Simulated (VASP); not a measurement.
# SiRu (Pm-3m) in VASP: further runs, part 2 of 2

VASP 6.6.1.

## (3) Relaxation of cell and atoms, RPBE

INCAR reads:

```
PREC = Accurate ; ENCUT = 600
EDIFF = 1E-7 ; ISMEAR = 0
SIGMA = 0.1 ; LREAL = False
LASPH = True ; NELM = 100
ALGO = Normal ; ISIF = 3
LWAVE = False ; LCHARG = False
GGA = RP ; IBRION = 2
NSW = 90 ; EDIFFG = -0.005
```

KPOINTS reads:

```
Automatic mesh
0
Gamma
  14 14 14
```

POSCAR reads:

```
SiRu
1.0
    2.9161240700      0.0000000000      0.0000000000
    0.0000000000      2.9161240700      0.0000000000
    0.0000000000      0.0000000000      2.9161240700
Si Ru
1 1
Direct
    0.5000000000      0.5000000000      0.5000000000
    0.0000000000      0.0000000000      0.0000000000
```

Potentials or basis: VASP PAW PBE potentials, release 64 (Si, Ru_pv).

On the command line:

```
cat potpaw_PBE.64/Si/POTCAR potpaw_PBE.64/Ru_pv/POTCAR > POTCAR
mpirun -np 1 vasp_std > vasp.out
```

OUTCAR:

```text
PREC = Accurate
   ENCUT = 600
   EDIFF = 1E-7
   ISMEAR = 0
   LREAL = False
   LASPH = True
   NELM = 100
   ISIF = 3
   GGA = RP
   IBRION = 2
   NSW = 90
   EDIFFG = -0.005

 ion  position               nearest neighbor table
   1  0.500  0.500  0.500-   2 2.53   2 2.53   2 2.53   2 2.53   2 2.53   2 2.53   2 2.53   2 2.53

   2  0.000  0.000  0.000-   1 2.53   1 2.53   1 2.53   1 2.53   1 2.53   1 2.53   1 2.53   1 2.53

  LATTYP: Found a simple cubic cell.
 ALAT       =     2.9161240700

  Lattice vectors:

 A1 = (   2.9161240700,   0.0000000000,   0.0000000000)
 A2 = (   0.0000000000,   2.9161240700,   0.0000000000)
 A3 = (   0.0000000000,   0.0000000000,   2.9161240700)

Analysis of symmetry for initial positions (statically):
=====================================================================
 Subroutine PRICEL returns:
 Original cell was already a primitive cell.

 Routine SETGRP: Setting up the symmetry group for a
 simple cubic supercell.

 Subroutine GETGRP returns: Found 48 space group operations
 (whereof 48 operations were pure point group operations)
 out of a pool of 48 trial point group operations.

The static configuration has the point symmetry O_h .

Analysis of symmetry for dynamics (positions and initial velocities):
=====================================================================
 Subroutine PRICEL returns:
 Original cell was already a primitive cell.

 Routine SETGRP: Setting up the symmetry group for a
 simple cubic supercell.

 Subroutine GETGRP returns: Found 48 space group operations
 (whereof 48 operations were pure point group operations)
 out of a pool of 48 trial point group operations.

The dynamic configuration has the point symmetry O_h .

 Subroutine INISYM returns: Found 48 space group operations
 (whereof 48 operations are pure point group operations),
 and found     1 'primitive' translations

----------------------------------------------------------------------------------------

                                     Primitive cell
[... 137 lines left out ...]
  ext. energy  EPLUGINS =         0.00000000
  ---------------------------------------------------
  free energy    TOTEN  =       -14.94196753 eV

  energy without entropy =      -14.94058271  energy(sigma->0) =      -14.94127512

------------------------ aborting loop because EDIFF is reached ----------------------------------------

  FORCE on cell =-STRESS in cart. coord.  units (eV):
  Direction    XX          YY          ZZ          XY          YZ          ZX
  --------------------------------------------------------------------------------------
  -------------------------------------------------------------------------------------
  Total        1.3156290      1.3156290      1.3156290      0.0000000     -0.0000000      0.0000000
  in kB       85.0013875     85.0013875     85.0013875      0.0000000     -0.0000000      0.0000000
  external PRESSURE =      85.0013875 kB  Pullay stress =       0.0000000 kB
[... 95 lines left out ...]
--------------------------------------- Ionic step        4  -------------------------------------------

 number of electron      18.0000000 magnetization

 Free energy of the ion-electron system (eV)
  ---------------------------------------------------
  ext. energy  EPLUGINS =         0.00000000
  ---------------------------------------------------
  free energy    TOTEN  =       -14.96275783 eV

  energy without entropy =      -14.96122292  energy(sigma->0) =      -14.96199038

 E-fermi :  13.0368     XC(G=0): -13.0330

 val. band max:       12.9787013099   @ k =   0.5000   0.4286   0.4286
 cond. band min:      13.0483917482   @ k =   0.5000   0.4286   0.3571
 fundamental gap:      0.0696904383
 Fermi energy:        13.0368016797

 k-point     1 :       0.0000    0.0000    0.0000
  band No.  band energies     occupation
      1     -29.8373      2.00000
      2     -29.8373      2.00000
      3     -29.8373      2.00000
      4       0.0435      2.00000
      5       8.0876      2.00000
      6       8.0876      2.00000
      7      12.1106      2.00000
      8      12.1106      2.00000
      9      12.1106      2.00000
     10      15.5752      0.00000
     11      15.5752      0.00000
     12      15.5752      0.00000
     13      22.2208      0.00000
[... 354 lines left out ...]
  band No.  band energies     occupation
      1     -30.0278      2.00000
      2     -29.9133      2.00000
      3     -29.8108      2.00000
      4       2.8101      2.00000
      5       6.8449      2.00000
      6       8.8142      2.00000
      7       9.8116      2.00000
      8      10.3359      2.00000
      9      11.5091      2.00000
     10      13.9122      0.00000
     11      16.8065      0.00000
     12      19.9643      0.00000
     13      20.0255      0.00000

 [... further k-points ...]

------------------------ aborting loop because EDIFF is reached ----------------------------------------

  FORCE on cell =-STRESS in cart. coord.  units (eV):
  Direction    XX          YY          ZZ          XY          YZ          ZX
  --------------------------------------------------------------------------------------
  -------------------------------------------------------------------------------------
  Total        0.0030696      0.0030696      0.0030696     -0.0000000     -0.0000000      0.0000000
  in kB        0.1920599      0.1920599      0.1920599     -0.0000000     -0.0000000      0.0000000
  external PRESSURE =       0.1920599 kB  Pullay stress =       0.0000000 kB
[... 17 lines left out ...]
  FREE ENERGIE OF THE ION-ELECTRON SYSTEM (eV)
  ---------------------------------------------------
  free  energy   TOTEN  =       -14.9627578313 eV

  energy  without entropy=      -14.9612229224  energy(sigma->0) =      -14.96199038

 reached required accuracy - stopping structural energy minimisation
```

OSZICAR:

```text
N       E                     dE             d eps       ncg     rms          rms(c)
DAV:   1     0.138236767709E+03    0.13824E+03   -0.11157E+04  3120   0.154E+03
DAV:   2    -0.125405833739E+02   -0.15078E+03   -0.14638E+03  3475   0.380E+02
[... 40 lines left out ...]
DAV:   1    -0.149629028727E+02   -0.15255E-03   -0.22124E-03  3175   0.638E-01    0.110E-01
DAV:   2    -0.149627847931E+02    0.11808E-03   -0.93056E-04  3165   0.348E-01    0.425E-02
DAV:   3    -0.149627569480E+02    0.27845E-04   -0.82113E-05  3135   0.102E-01    0.892E-03
DAV:   4    -0.149627570927E+02   -0.14467E-06   -0.75663E-06  3170   0.213E-02    0.326E-03
DAV:   5    -0.149627572851E+02   -0.19240E-06   -0.14657E-07  3026   0.364E-03    0.277E-03
DAV:   6    -0.149627578805E+02   -0.59541E-06   -0.69069E-08  2117   0.288E-03    0.568E-04
DAV:   7    -0.149627578313E+02    0.49171E-07   -0.52206E-09  1565   0.805E-04
   4 F= -.14962758E+02 E0= -.14961990E+02  d E =-.207903E-01
```

Run time: 49 s. Hardware: 1 thread of Intel Xeon Platinum 8488C (Sapphire Rapids), shared host; peak memory 0.18 GiB.

What came out:

```
Free energy                            : -14.9628 eV
Relaxed volume                         : 12.80 Å³/atom
Relaxed cell                           : a = 2.947 Å, b = 2.947 Å, c = 2.947 Å, α = 90.00°, β = 90.00°, γ = 90.00°
Space group after relaxing (to 0.05 Å) : Pm-3m (No. 221)
Energy gained by relaxing              : 10.4 meV/atom
Ionic steps                            : 4
Pressure after relaxing                : 0.0 GPa
Band gap on the k mesh                 : none (metal or under the smearing width)
```

Step by step:
| step | energy change (eV) | largest force (eV/Å) | pressure (GPa) | volume (Å³) |
| --- | --- | --- | --- | --- |
| 1 | 0.0000 | 0.0000 | 8.50 | 24.80 |
| 2 | 0.0488 | 0.0000 | -12.86 | 27.23 |
| 3 | -0.0208 | 0.0000 | -0.14 | 25.62 |
| 4 | -0.0208 | 0.0000 | 0.02 | 25.61 |

Final structure:
```
Si Ru
1.0
     2.94748    0.00000    0.00000
     0.00000    2.94748    0.00000
     0.00000    0.00000    2.94748
Si Ru
1 1
Direct
  0.50000 0.50000 0.50000
  0.00000 0.00000 0.00000
```

Levels at points of the mesh, in eV from the Fermi level:
```csv
k point,band 6,band 7,band 8,band 9,band 10,band 11,band 12,band 13
"(0.00, 0.00, 0.00)",-4.95,-0.93,-0.93,-0.93,2.54,2.54,2.54,9.18
"(0.50, 0.00, 0.00)",-4.00,-3.26,-3.26,-0.61,1.07,5.41,8.56,8.56
"(0.50, 0.50, 0.00)",-4.21,-4.21,-2.43,-2.43,0.59,3.03,4.26,5.80
"(0.50, 0.50, 0.50)",-6.91,-3.31,0.69,0.69,2.72,2.72,2.72,6.14
```

Caveat: the PAW data sets were made with another functional, which shifts forces and pressure a little.
